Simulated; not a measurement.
Relaxed bulk CoSi2:

```
Co Si
1.0
     0.00000   -2.65625   -2.65625
     2.65625    0.00000   -2.65625
     2.65625   -2.65625    0.00000
Co Si
1 2
Direct
  0.00000 0.00000 0.00000
  0.25000 0.25000 0.25000
  0.75000 0.75000 0.75000
```

Miller indices refer to the conventional cell of Fm-3m (No. 225), a = 5.313 Å, b = 5.313 Å, c = 5.313 Å, α = 90.00°, β = 90.00°, γ = 90.00°.

Consider the (111) slab of 10 planes, 9.2 Å thick with 15 Å of vacuum as cut; outer planes Co (top) and Co (bottom), all atoms relaxed.

Computed with DFT PBEsol, scalar-relativistic, plane waves, PAW. Cutoff 420 eV; k points 9×9×1 on the computed 10-atom cell (Γ-centred); Gaussian smearing, width 0.10 eV; no spin polarisation. A dipole correction removes the field between periodic images along c.

The slab isn't stoichiometric (Co2Si3), so its surface energy depends on the chemical potentials; it is given with the excess atoms taken from the element's standard state, a limit at which the compound may itself be unstable, so the figure can be too low. The work function read from the bulk's Fermi level differs by 0.24 eV, so the slab's middle doesn't match the bulk reference (too thin, or relaxed to another structure or magnetic state).

Q: Estimate the surface energy with the excess atoms taken from the elements.

A: 2.55 J/m².

Q: Give the work function.

A: 4.45 eV.

Q: The top two planes lie 0.767 Å apart in the bulk. How does relaxation change this?

A: The spacing becomes 0.668 Å (-12.9 %).

Spin polarisation was left out, and a magnetic state may lie lower.

Timing: 6 of the runs behind this (inputs of 2 to 10 atoms) took 0.85 to 84 s of wall time each (median 31 s), on 1 to 2 threads of AMD EPYC 7R43 (Zen 3) or AMD EPYC 9R45 (Zen 5), where recorded. For example: PBEsol single point (2 runs, 3 to 10 atoms), 1.9 to 22 s each on 1 to 2 threads; PBEsol cell relaxation (3 atoms), 44 s on one thread; PBEsol relaxation (10 atoms), 84 s on one thread. Each time covers all that its run computed. Some hosts were shared, and the program was a development build.
